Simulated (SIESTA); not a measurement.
AlAs under changes of volume

One of the cells (23.128 Å³/atom); the others are scaled copies at fixed shape and fractional positions:

```
As Al
1.0
     0.00000    2.84914    2.84914
     2.84914    0.00000    2.84914
     2.84914    2.84914    0.00000
As Al
1 1
Direct
  0.75000 0.75000 0.75000
  0.00000 0.00000 0.00000
```

| Quantity | Value |
| --- | --- |
| Program | SIESTA 5.4.2 |
| Functional | PBE |
| Potentials or basis | PseudoDojo 0.4 standard (PBE files) |
| Basis | DZP (energy shift 0.003 Ry; two zetas on semicore shells) |
| Grid cutoff | 500 Ry |
| Energy shift | 0.003 Ry |
| k mesh | 8 × 8 × 8 |
| Occupations | fermi-dirac, width 0.05 eV |
| Spin | no spin polarisation |

```csv
volume (Å³/atom),energy over the lowest point (meV/atom),pressure (GPa),gap on the mesh (eV)
21.314,63.70,9.3,1.48
21.768,?,?,?
22.221,23.12,5.2,1.54
23.128,3.28,1.9,1.60
23.582,0.00,0.5,1.63
24.035,0.66,-0.9,1.65
```

What does the run at 21.768 Å³/atom give?

Energy over the lowest point 40.53 meV/atom; pressure 7.1 GPa; gap on the mesh 1.51 eV.

Worked out: A Birch-Murnaghan fit of order 3 (a polynomial in V^(-2/3)) to the other rows has its minimum at 23.73 Å³/atom with B0 = V·E''(V) = 70 GPa and B' = 3.8. It gives 40.55 meV/atom at 21.768 Å³/atom, against the run's 40.53, and -dE/dV = 7.1 GPa, against 7.1. A straight line through the other rows of the gap, of slope 1.44 eV per unit of ln V, gives 1.51 eV, against the run's 1.51.

Energies are extrapolated to zero smearing.

Caveats: the basis of atomic orbitals isn't converged, which shifts pressures, moduli and gaps.

A mesh can miss the band edges. Spin-orbit coupling on As is left out.

Time and hardware: 6 timed runs behind this (PBE single point; inputs of 2 atoms) took 2.2 to 3 min of wall time each (median 2.5 min), on one thread of Intel Xeon at 2.5 GHz (Skylake/Cascade Lake). Launch command: `siesta < AlAs.fdf > AlAs.out 2>&1`. The hosts were shared, so the times are rough.
